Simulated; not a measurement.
## LaSb under changes of volume

One of the cells (34.170 Å³/atom); the others are scaled copies at fixed shape and fractional positions:

```
CELL_PARAMETERS angstrom
0.00000 3.24500 3.24500
3.24500 0.00000 3.24500
3.24500 3.24500 0.00000
ATOMIC_POSITIONS crystal
La 0.00000 0.00000 0.00000
Sb 0.50000 0.50000 0.50000
```

```yaml
Program: an electronic-structure code
Functional: PBE
Potentials_or_basis: all-electron LAPW, scalar-relativistic
Cutoff: 176 eV (chosen from the basis error)
Basis_error_allowed: 0.0005 eV/atom
k_mesh: 7 × 7 × 7
Occupations: fermi-dirac, width 0.05 eV
Spin: no spin polarisation
```

```csv
volume (Å³/atom),energy over the lowest point (meV/atom),pressure (GPa)
32.120,48.66,5.6
32.803,27.86,4.1
33.487,13.21,2.8
34.170,?,?
34.853,0.00,0.4
35.537,0.38,-0.6
36.220,4.81,-1.5
```

**Question.** What does the run at 34.170 Å³/atom give?

**Answer.** Energy over the lowest point 4.11 meV/atom; pressure 1.5 GPa.

Worked out: A Birch-Murnaghan fit of order 3 (a polynomial in V^(-2/3)) to the other rows has its minimum at 35.13 Å³/atom with B0 = V·E''(V) = 52 GPa and B' = 4.4. It gives 4.11 meV/atom at 34.170 Å³/atom, against the run's 4.11, and -dE/dV = 1.5 GPa, against 1.5.

Energies are extrapolated to zero smearing.

Cost: 7 timed runs behind this (PBE single point; inputs of 2 atoms) needed 3.6 to 4.6 s of wall time each (median 4 s), on 2 threads of Arm Neoverse V1. Launch command: `dft run input.yaml --threads 2 --pin off --max-ram 6144MiB --backend cpu --events-out ev --progress --plain --runs-dir out`. The hosts were shared, and the program was a development build.
